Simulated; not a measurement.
Input file:

```yaml
crystal:
  lattice:
    - [5.77, 0.0, 0.0]
    - [0.0, 5.77, 0.0]
    - [0.0, 0.0, 5.77]
  atoms:
    - { symbol: Cs, position: [0.0, 0.0, 0.0] }
    - { symbol: Hg, position: [0.5, 0.5, 0.5] }
    - { symbol: Br, position: [0.0, 0.5, 0.5] }
    - { symbol: Br, position: [0.5, 0.0, 0.5] }
    - { symbol: Br, position: [0.5, 0.5, 0.0] }
basis:
  ecutwfc: 420
kpoints:
  mp_grid: { grid: [6, 6, 6] }
hamiltonian:
  xc: pbe
scf:
  occupations: { method: gaussian, width: 0.1 }
output:
  forces: true
  stress: true
  eigenvalues: true
  populations: true
  write_density: true
  write_potential: true
  elf: true
  volumetric_format: npy
```

Launched with
```bash
dft run input.yaml --threads 1 --pin off --max-ram 2560MiB --backend cpu --events-out ev --progress --plain --runs-dir out
```

Method: DFT PBE, scalar-relativistic, plane waves, PAW.

Abridged output:

```
Pseudopotentials: kind: paw
Pseudopotential: Cs, paw, valence charge 9, recommended cutoff 420 eV (normal)
Pseudopotential: Hg, paw, valence charge 20, recommended cutoff 420 eV (normal)
Pseudopotential: Br, paw, valence charge 7, recommended cutoff 420 eV (normal)
Functional definition: PBE
Crystal: 5 atoms, lattice volume = 192.100 Å³
Basis set: ecut = 420 eV, 3743 PW (Γ), exchange–correlation on 80×80×80 points (8 copies of the dense FFT grid, shifted against one another)
Bands: 30, of which v1, the nominal top of the filled ones, is band 25 counted from 1 (24 counted from 0)
Symmetry: 48 space group operations
Space group: Pm-3m (ITA 221), of the structure as read, at distance tolerance 5.8e-5 Å
k-points: 20 of 216
Initial density: superposition of atomic densities (neutral atoms: chi_scale 0, normalization atom), corrected by the library's trained network
Initial wavefunctions: pseudopotential atomic-orbital guess
Functional: x = pbe(κ = 0.804, μ = 0.21951497), c = pbe(β = 0.06672455)
SCF iter   1: F=—  HF=-27838.731100 eV  |F-HF|=—  |Δ(HF+E_count)|=         —  Δρ=8.15e-4  dr2=1.48e-3  ethr=1.77e-3  ⟨swp⟩=7.7  Hψ=2869  notcnv=0
SCF iter   2: F=—  HF=-27838.733540 eV  |F-HF|=—  |Δ(HF+E_count)|=   2.44e-3  Δρ=2.98e-4  dr2=1.24e-4  ethr=2.95e-6  ⟨swp⟩=3.8  Hψ=1684  notcnv=0
SCF iter   3: F=—  HF=-27838.733599 eV  |F-HF|=—  |Δ(HF+E_count)|=   5.90e-5  Δρ=1.41e-4  dr2=2.45e-5  ethr=2.47e-7  ⟨swp⟩=2.5  Hψ=971  notcnv=0
SCF iter   4: F=—  HF=-27838.733589 eV  |F-HF|=—  |Δ(HF+E_count)|=   9.96e-6  Δρ=1.80e-5  dr2=8.18e-7  ethr=4.90e-8  ⟨swp⟩=2.0  Hψ=994  notcnv=0
SCF iter   5: F=—  HF=-27838.733590 eV  |F-HF|=—  |Δ(HF+E_count)|=   8.79e-7  Δρ=6.37e-6  dr2=1.37e-7  ethr=1.64e-9  ⟨swp⟩=2.2  Hψ=1005  notcnv=0
SCF iter   6: F=-27838.733590 eV  HF=-27838.733590 eV  |F-HF|=4.47e-10  |Δ(HF+E_count)|=   4.99e-8  Δρ=2.21e-6  dr2=1.12e-8  ethr=2.00e-10  ⟨swp⟩=13.8  Hψ=4777  notcnv=0
SCF 1 converged in 6 iterations: F = -27838.733590 eV  dr2 = 1.12e-8
SCF converged after 6 iterations
Free energy (F): -27838.733590 eV
Harris-Foulkes:  -27838.733590 eV  (|F-HF|=4.47e-10)
Internal energy: -27838.728632 eV  (E = F + TS)
E sigma→0 (E₀):  -27838.731111 eV
Entropy (-TS):   -0.004958 eV (-0.992 meV/atom)
Fermi energy:    2.975602 eV
--- Per-component energies (eV) ---
  E_band       = -694.650315
  E_kinetic    = 1140.827593
  E_local      = -5412.270551  (includes V_loc(G=0)·N_el)
  E_nonlocal   = 315.082860
  E_hartree    = 2226.840716
  E_xc         = -1185.081989
  E_vxc        = -695.275407  (∫ρ·V_xc dr)
  E_paw        = -21751.517709  (= ΣΔE_a)
  E_vpaw       = -496.693204  (= ΣTr[D̂ρ^β])
  E_aug_tail   = 0.000913  (compensation charges beyond the density's cutoff)
  E_ewald      = -3172.610465
  E_smearing   = -0.004958  (= −TS)
--- Forces (eV/Å), atoms counted from 1 ---
  atom   1  Cs     0.00000000     0.00000000     0.00000000
  atom   2  Hg     0.00000000     0.00000000     0.00000000
  atom   3  Br     0.00000000     0.00000000     0.00000000
  atom   4  Br     0.00000000     0.00000000     0.00000000
  atom   5  Br     0.00000000     0.00000000     0.00000000
--- Stress (GPa, compression-positive) ---
       -0.995512       0.000000       0.000000
        0.000000      -0.995512       0.000000
        0.000000       0.000000      -0.995512
  P = ⅓ Tr σ = -0.9955 GPa (-9.955 kbar)
--- Band table (eV; the first three rows and the last of 20) ---
  k-point 0: bands = ["-110.5891", "-59.0671", "-59.0671", "-59.0671", "-17.0835", "-10.6071", "-10.2476", "-10.2476", "-3.8918", "-3.8918", "-3.8918", "-2.4877", "-2.4877", "-2.4877", "-2.3516", "-2.3516", "0.3305", "0.3305", "0.3305", "1.7352", "2.0285", "2.0285", "2.0285", "2.2193", "2.2193", "2.2193", "7.4747", "8.3971", "8.3971", "9.4380"]
  k-point 1: bands = ["-110.5891", "-59.0671", "-59.0671", "-59.0671", "-17.0831", "-10.5836", "-10.2570", "-10.2471", "-3.8886", "-3.8886", "-3.8884", "-2.5305", "-2.4967", "-2.4967", "-2.4875", "-2.3516", "0.1601", "0.3582", "0.3582", "1.6475", "1.9913", "2.0137", "2.0137", "2.1911", "2.1911", "2.8896", "7.7611", "8.5814", "8.6210", "9.5069"]
  k-point 2: bands = ["-110.5891", "-59.0671", "-59.0671", "-59.0671", "-17.0824", "-10.5309", "-10.2807", "-10.2459", "-3.8821", "-3.8821", "-3.8816", "-2.8556", "-2.5143", "-2.5143", "-2.4872", "-2.3515", "-0.0062", "0.4141", "0.4141", "1.5060", "1.9199", "1.9948", "1.9948", "2.1245", "2.1245", "4.1813", "8.4453", "9.0801", "9.1489", "9.6758"]
  k-point 19: bands = ["-110.5891", "-59.0671", "-59.0671", "-59.0671", "-17.0797", "-10.2933", "-10.2933", "-10.2933", "-3.9446", "-3.9446", "-3.9446", "-3.0852", "-3.0852", "-2.5582", "-2.5582", "-2.5582", "-2.2519", "1.5016", "1.5016", "1.5016", "2.5419", "2.5419", "2.5419", "2.9559", "2.9559", "7.3092", "7.7358", "7.7358", "7.7358", "8.9482"]
--- Löwdin populations: 5 sites ---
  site symbol q [e]
     0     Cs      8.2907
     1     Hg     18.9485
     2     Br      7.5167
     3     Br      7.5167
     4     Br      7.5167
  spilling = 0.004215 (of n_electrons = 50.000000)
```

The calculation finished and met its thresholds.

Time: 7.5 s on 1 thread of Arm Neoverse V2, on a shared host, peak memory 0.43 GiB.

Spin–orbit coupling is left out, which can shift energies with elements as heavy as these.